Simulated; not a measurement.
A 4-atom cell of NaYSe2 (R-3m) from a materials database, relaxed with r2SCAN in a plane-wave code. It is trigonal, R-3m (No. 166); conventional cell a = 4.133 Å, c = 20.775 Å, 25.61 Å³ an atom. Na has 6 Se at 3.03 Å; Y has 6 Se at 2.87 Å; Se has 3 Y at 2.87 Å and 3 Na at 3.03 Å. Non-magnetic throughout.

```
Na Y Se
1.0
     2.06644    1.19306    6.92498
    -2.06644    1.19306    6.92498
     0.00000   -2.38612    6.92498
Na Y Se
1 1 2
Direct
  0.00000 0.00000 0.00000
  0.50000 0.50000 0.50000
  0.75629 0.75629 0.75629
  0.24371 0.24371 0.24371
```

Calculated gaps on this cell:

| level | k mesh | gap (eV) | edges | least direct gap (eV) |
| --- | --- | --- | --- | --- |
| LDA | 8×8×8 | 1.74 | Γ → F | 2.67 |
| PBE | 8×8×8 | 1.86 | Γ → F | 2.79 |
| PBE+SOC | 8×8×8 | 1.72 | Γ → F | 2.69 |
| r2SCAN | 8×8×8 | 2.29 | Γ → F | 3.23 |

Q: What do measurements give for lattice constant a, lattice constant c, and how far off are the calculations?

A:
Comparison with experiment:
- Lattice constant a, measured 4.118 Å: PBE 4.143 (+0.6 %), r2SCAN 4.133 (+0.4 %), PBEsol 4.087 (-0.7 %). Source: 4.118 Å (hexagonal axis a; a printed reference work on lattice parameters of alkali rare-earth sulfides and selenides, original work of 1981).
- Lattice constant c, measured 20.82 Å: PBE 21.007 (+0.9 %), r2SCAN 20.775 (-0.2 %), PBEsol 20.673 (-0.7 %). Source: 20.82 Å (hexagonal axis c; a printed reference work on lattice parameters of alkali rare-earth sulfides and selenides, original work of 1981).
The calculated lattice is static; the measured one holds thermal expansion and zero-point motion. Reports marked as nanostructured, strained, doped, implanted or mixed samples, and transport gaps, were set aside.

Only the levels marked +SOC include spin-orbit coupling.

Time and hardware: 11 timed runs behind this needed 2.9 s to 4.8 min of wall time each (median 17 s), on 2 threads of Intel Xeon 6975P-C (Granite Rapids). Among them: LDA single point (4 atoms), 2.9 s; PBE band structure (4 atoms), 4 s; PBE relaxation (4 atoms), 5.6 s; PBEsol relaxation (4 atoms), 8.3 s; r2SCAN relaxation (4 atoms), 17 s; PBEsol phonon run, 2 min. This isn't a like-for-like benchmark. The hosts were shared, and the program was a development build.
